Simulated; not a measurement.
RbCdF₃ (Pm-3m) from a database of computed structures was relaxed with 4 functionals, cell and atoms free, the symmetry of the start kept (meshes: PBE 6×6×6, r2SCAN 6×6×6, PBEsol 6×6×6, LDA 6×6×6). (Simulation; spin polarisation is off.)

The PBE result:
```
Rb Cd F
1.0
     4.49289    0.00000    0.00000
     0.00000    4.49289    0.00000
     0.00000    0.00000    4.49289
Rb Cd F
1 1 3
Direct
  0.00000 0.00000 0.00000
  0.50000 0.50000 0.50000
  0.00000 0.50000 0.50000
  0.50000 0.00000 0.50000
  0.50000 0.50000 0.00000
```

Space group Pm-3m (No. 221), cubic; a = 4.493 Å in the conventional setting, 18.14 Å³ an atom. Around Rb lie 12 F at 3.18 Å; around Cd lie 6 F at 2.25 Å; around F lie 2 Cd at 2.25 Å and 4 Rb at 3.18 Å.

Task: What lattice does PBEsol give?

Result: a = 4.411 Å; the volume differs by -5.4 % from PBE's. Rb is surrounded by 12 F at 3.12 Å; Cd is surrounded by 6 F at 2.21 Å; F is surrounded by 2 Cd at 2.21 Å and 4 Rb at 3.12 Å.

Task: What lattice does LDA give?

Result: a = 4.328 Å; the volume differs by -10.6 % from PBE's. Rb is surrounded by 12 F at 3.06 Å; Cd is surrounded by 6 F at 2.16 Å; F is surrounded by 2 Cd at 2.16 Å and 4 Rb at 3.06 Å.

Task: Held at the r2SCAN cell, what mean stress do LDA and PBE find, and does its sign point to their own minimum?

Result: Yes. LDA -3.87 GPa, and its relaxed volume is -5.8 % from r2SCAN's; PBE +3.29 GPa, and its relaxed volume is +5.4 % from r2SCAN's. Compression counts positive, so a positive stress asks for a larger cell.

Wall time of the runs with 5 atoms in the input: LDA single point, 0.87 s; PBE band structure, 1.5 s; LDA relaxation, 3.2 s; PBE relaxation, 3.4 s; PBEsol relaxation, 4 s; r2SCAN relaxation, 6.3 s. They ran on 4 threads of Arm Neoverse V2. Launch command: `dft run input.yaml --threads 4 --pin off --max-ram 5529MiB --backend cpu --events-out ev --progress --plain --runs-dir out`. This isn't a like-for-like benchmark. The hosts were shared, so the times are rough. The program was a development build.
